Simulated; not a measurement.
Runs of the program on TiAu. Symmetry: P-6m2, No. 187, hexagonal system. Conventional cell: a = 2.986 Å, b = 2.986 Å, c = 4.554 Å, α = 90.00°, β = 90.00°, γ = 120.00°. Au (site symmetry -6m2) is surrounded by 6 Ti at 2.86 Å and 6 Au at 2.99 Å. Ti (site symmetry -6m2) is surrounded by 6 Au at 2.86 Å and 6 Ti at 2.99 Å. Measurements of this composition are mostly on another form, of space group No. 51.

```tsv
level	cutoff (eV)	gap on the mesh (eV)	pressure (GPa)	relaxed volume (Å³/atom)
RPBE	420	none	0.0	18.09
PBE	420	none	0.0	17.43
PBEsol	420	none	0.0	(b)
LDA	420	none	0.0	15.99
r2SCAN	500	none	0.0	17.35
BLYP	420	none	0.0	19.40
revPBE	420	none	0.0	(a)
```

Alike in all rows: task relaxation of cell and atoms; potentials or basis built-in PAW; no spin polarisation; cell relaxed; k mesh 10 × 10 × 6; smearing fermi-dirac 0.05 eV.

**Question.** Fill in the values left out.

**Answer.** (a) 17.92; (b) 16.52.

Caveats: the plane-wave basis is chosen anew once the cell has moved, so the energies of steps on either side of that aren't comparable; the PAW data sets come from PBE, with cores solved anew for the run's functional, which leaves a small shift of forces and pressure (some runs).

A k mesh can miss the band edges, and the runs leave out spin-orbit coupling on Au.

A gap of «none» marks a metal or a gap under the smearing width.

Wall times with 2 atoms in the input: PBE cell relaxation, 12 s; PBEsol cell relaxation, 16 s; revPBE cell relaxation, 19 s; RPBE cell relaxation, 19 s; LDA cell relaxation, 22 s; BLYP cell relaxation, 34 s; r2SCAN cell relaxation, 45 s. They ran on 2 threads of Arm Neoverse V1. The times give a sense of scale, and aren't a controlled comparison. The hosts were shared, so the times are rough. The program was a development build.
